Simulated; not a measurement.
**Te on an As site in GaAs**

Theory: DFT LDA, scalar-relativistic, plane waves, PAW. Run with 420 eV cutoff, 1×1×1 k-mesh, Gaussian smearing of 0.02 eV, collinear spin in charge 0 alone.

Host crystal, relaxed:

```xyz
2
Lattice="0.0000 2.8017 2.8017 2.8017 0.0000 2.8017 2.8017 2.8017 0.0000" Properties=species:S:1:pos:R:3 pbc="T T T"
Ga    0.0000    0.0000    0.0000
As    4.2025    4.2025    4.2025
```

Supercell of 32 atoms, rows in host cell vectors: 1 -3 1; -3 1 1; 1 1 -3. Atoms relax at the host's cell from a start displaced at random by 0.06 Å near the defect, so other minima may exist. The cell is small, so energies carry finite-size errors of tenths of an eV. The zone centre alone is far too coarse a mesh for this cell, so the numbers show that error and aren't the defect's converged properties. The host's Kohn–Sham gap is 0.49 eV.

Spin-orbit coupling is left out, which matters for the bands and energies of heavy elements.

Defect: Te on an As site, charge +1.

Command:

```bash
dft run input.yaml --threads 4 --pin off --max-ram 8192MiB --backend cpu --events-out ev --progress --plain --runs-dir out
```

The input:

```yaml
crystal:
  lattice:
    - [-5.603381592, 5.603381592, -5.603381592]
    - [5.603381592, -5.603381592, -5.603381592]
    - [-5.603381592, -5.603381592, 5.603381592]
  atoms:
    - { symbol: Ga, position: [0.2271145214, 0.7280439662, -0.0238213828] }
    - { symbol: Ga, position: [0.0004360103, 0.7489491681, 0.2498047765] }
    - { symbol: Ga, position: [0.7510397824, 0.7525522937, 0.5011927602] }
    - { symbol: Ga, position: [0.4996486892, 0.5011871122, -0.001416104] }
    - { symbol: Ga, position: [0.4996305696, 0.748929534, 0.7506007443] }
    - { symbol: Ga, position: [0.248094385, 0.5011725827, 0.2498253816] }
    - { symbol: Ga, position: [-0.0011520258, 0.4995760546, 0.4977806486] }
    - { symbol: Ga, position: [0.7510338937, 0.2517607858, 0.0019842657] }
    - { symbol: Ga, position: [0.7472664133, 0.4995626025, 0.7490042506] }
    - { symbol: Ga, position: [0.5048502697, 0.2753792829, 0.2513148768] }
    - { symbol: Ga, position: [0.2518057037, 0.251710466, 0.501166893] }
    - { symbol: Ga, position: [0.0004052557, 0.0003724042, -0.0014056012] }
    - { symbol: Ga, position: [-0.0011434452, 0.2481592084, 0.7490052987] }
    - { symbol: Ga, position: [0.767788321, 0.0005878879, 0.2461660336] }
    - { symbol: Ga, position: [0.4984927853, 0.0010727826, 0.5241688921] }
    - { symbol: Ga, position: [0.2480682759, 0.000377844, 0.7506482492] }
    - { symbol: Te, position: [0.4955144128, 0.0001267225, 0.2501506549] }
    - { symbol: As, position: [0.2464200612, 1.0003380348, 0.501072307] }
    - { symbol: As, position: [0.9994978547, 1.0003525552, 0.749940029] }
    - { symbol: As, position: [0.7508827331, 0.7473094339, 0.2498501573] }
    - { symbol: As, position: [0.7507554367, 1.0003619886, 0.9966980597] }
    - { symbol: As, position: [0.4996136517, 0.7471303425, 0.5009898854] }
    - { symbol: As, position: [0.2484851908, 0.7492458323, 0.7454927221] }
    - { symbol: As, position: [-0.0004843956, 0.5003404051, 0.2499166348] }
    - { symbol: As, position: [0.9952229033, 0.749087595, 0.9985723696] }
    - { symbol: As, position: [0.7527529731, 0.5047101561, 0.5030018275] }
    - { symbol: As, position: [0.4994848008, 0.5003166354, 0.7498979565] }
    - { symbol: As, position: [0.2465263648, 0.2516384845, 0.249843034] }
    - { symbol: As, position: [0.2483978534, 0.4960023934, -0.0013461336] }
    - { symbol: As, position: [1.0039532091, 0.2534555778, 0.5029272122] }
    - { symbol: As, position: [0.7528570752, 0.2536131535, 0.7542030592] }
    - { symbol: As, position: [0.4996137767, 0.2515127228, -0.0033800382] }
  host:
    lattice:
      - [0.0, 2.801690796, 2.801690796]
      - [2.801690796, 0.0, 2.801690796]
      - [2.801690796, 2.801690796, 0.0]
    atoms:
      - { symbol: Ga, position: [0.0, 0.0, 0.0] }
      - { symbol: As, position: [0.75, 0.75, 0.75] }
total_charge: 1
basis:
  ecutwfc: 420
  xc_grid: 2
kpoints:
  mp_grid: { grid: [1, 1, 1], shift: [0.0, 0.0, 0.0] }
hamiltonian:
  xc: lda
scf:
  occupations: { method: gaussian, width: 0.02 }
output:
  forces: true
  stress: false
  eigenvalues: true
  charged_corrections:
    defect_position: [0.5, 0.0, 0.25]
    epsilon: [[15.8256, 0.0, 0.0], [0.0, 15.8256, 0.0], [0.0, 0.0, 15.8256]]
relax:
  adjacent_minimum: "off"
  f_tol: 0.025
  max_steps: 45
```

From the output:

```
Warning: RAYON_NUM_THREADS=4 ignored (pool sized by the plan → 4); use --threads N
Crystal: 32 atoms, lattice volume = 703.737 Å³
Basis set: ecut = 420 eV, 13811 PW (Γ), exchange–correlation on 144×144×144 points (8 copies of the dense FFT grid, shifted against one another)
Bands: 269, of which v1, the nominal top of the filled ones, is band 224 counted from 1 (223 counted from 0)
Symmetry: 1 space group operations
Space group: P1 (ITA 1), of the structure as read, at distance tolerance 8.9e-5 Å
k-points: 1
relax step   1: F+E_penalty+E_count = -137757.74290286 eV  Δ(F+E_penalty+E_count) = +0.000e0 eV  max|allowed force component| = 3.727e-1 eV/Å  Δτ_max = 0.0000 Å
relax step   2: F+E_penalty+E_count = -137757.76436826 eV  Δ(F+E_penalty+E_count) = -2.147e-2 eV  max|allowed force component| = 1.183e-1 eV/Å  Δτ_max = 0.0516 Å
relax step   3: F+E_penalty+E_count = -137757.76764660 eV  Δ(F+E_penalty+E_count) = -3.278e-3 eV  max|allowed force component| = 2.547e-3 eV/Å  Δτ_max = 0.0137 Å
relax step   4: F+E_penalty+E_count = -137757.76764671 eV  Δ(F+E_penalty+E_count) = -1.137e-7 eV  max|allowed force component| = 2.549e-3 eV/Å  Δτ_max = 0.0000 Å
SCF converged after 2 iterations
Free energy (F): -137757.767647 eV
E sigma→0 (E₀):  -137757.767647 eV
Fermi energy:    8.699053 eV
```

The relaxation gained 0.02 eV in 4 steps. It took 24 s on 4 threads of Intel(R) Xeon(R) Processor @ 2.10GHz (Emerald Rapids), on a shared host, peak memory 0.95 GiB.